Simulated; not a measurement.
PdCl₂ (Pnnm) from a database of computed structures, relaxed with r2SCAN+rVV10, was run under altered settings. All numbers are computed, without spin polarisation but where a row says otherwise.

```yaml
crystal:
  lattice:
    - [3.67963, 0.00000, 0.09738]
    - [0.00000, 3.37445, 0.00000]
    - [-0.28694, 0.00000, 10.83875]
  atoms:
    - { symbol: Pd, position: [0.00000, 0.50000, 0.00000] }
    - { symbol: Pd, position: [0.50000, 0.00000, 0.50000] }
    - { symbol: Cl, position: [0.33124, 0.50000, 0.36545] }
    - { symbol: Cl, position: [0.66876, 0.50000, 0.63455] }
    - { symbol: Cl, position: [0.16877, 0.00000, 0.86545] }
    - { symbol: Cl, position: [0.83123, 0.00000, 0.13455] }
```

The base run's other keys:
```yaml
kpoints:
  mp_grid: { grid: [6, 6, 2] }
hamiltonian:
  xc: pbesol
scf:
  occupations: { method: fixed }
  n_extra_bands: 5
```

It takes 7 iterations with 2639 plane waves at 420 eV and 32 k points, and leaves a mean stress of -1.12 GPa. The gap over this mesh is 0.798 eV. It ran on 4 threads of Arm Neoverse N1, on a shared host.

Outcomes, with energy and stress as changes against the base:
```tsv
setting	outcome	ΔF (meV/atom)	Δ mean stress (GPa)	gap on the mesh (eV)	iterations	wall time
scf.mixing.beta: 1.0	converged	0.0	0.00	0.798	7	4.4 s
scf.occupations: gaussian 0.001	converged	0.0	0.00	0.798	7	4.5 s
hamiltonian.xc: lda	converged	–	-2.64	0.738	7	4.4 s
scf.occupations: fermi_dirac 0.05	converged	0.0	0.00	0.798	9	5.3 s
basis.ecutwfc: 600	converged	-1.3	0.00	0.800	9	8.5 s
scf.convergence.dr2_threshold: 0.0001	converged, warned	0.0	0.0	0.798	6	4.3 s
scf.occupations: tetrahedron	converged, warned	0.0	–	0.798	7	4.1 s
scf.occupations: fermi_dirac 0.001	converged	0.0	0.00	0.798	7	4.6 s
kpoints.mp_grid.shift: [0.5, 0.5, 0.5]	converged	-0.1	0.00	0.869	7	2.7 s
basis.ecutwfc: 900	converged	-1.7	-0.01	0.800	7	12 s
scf.occupations: methfessel_paxton 0.05	converged	0.0	0.00	0.798	7	4.5 s
```
A dash marks a value that wasn't obtained or can't be compared. Stress is positive in compression. The base took 4.5 s.

- hamiltonian.xc: lda. The mean stress moves by -2.64 GPa and the gap on the mesh by -0.060 eV (to 0.738). It's another functional on the same cell, so totals aren't comparable.
- basis.ecutwfc: 600. 4481 plane waves in place of 2639. The free energy moves by -1.3 meV an atom, the mean stress by 0.00 GPa and the gap on the mesh by +0.002 eV (to 0.800). The base cutoff was converged to that degree.
- scf.convergence.dr2_threshold: 0.0001. It converges in 6 iterations against the base's 7. Even so loose a threshold leaves the results unchanged here, which can't be counted on. Warned: force scf threshold loose, stress scf threshold loose.
- scf.occupations: tetrahedron. Energy, stress and gap stay within 1 meV an atom, 0.1 GPa and 0.005 eV of the base. Warned: band table not solved further, tetrahedron derivatives may miss energy slope.
- kpoints.mp_grid.shift: [0.5, 0.5, 0.5]. The free energy moves by -0.1 meV an atom, the mean stress by 0.00 GPa and the gap on the mesh by +0.071 eV (to 0.869). The gap changes mostly because other points are sampled; a mesh that misses a band edge overestimates it.
- basis.ecutwfc: 900. 8227 plane waves in place of 2639. The free energy moves by -1.7 meV an atom, the mean stress by -0.01 GPa and the gap on the mesh by +0.002 eV (to 0.800). The base cutoff was converged to that degree.

Within 1 meV an atom, 0.1 GPa and 0.005 eV of the base stay: scf.mixing.beta: 1.0; scf.occupations: gaussian 0.001; scf.occupations: fermi_dirac 0.05; scf.convergence.dr2_threshold: 0.0001; scf.occupations: tetrahedron; scf.occupations: fermi_dirac 0.001; scf.occupations: methfessel_paxton 0.05.

The runs are scalar-relativistic, without spin-orbit coupling.
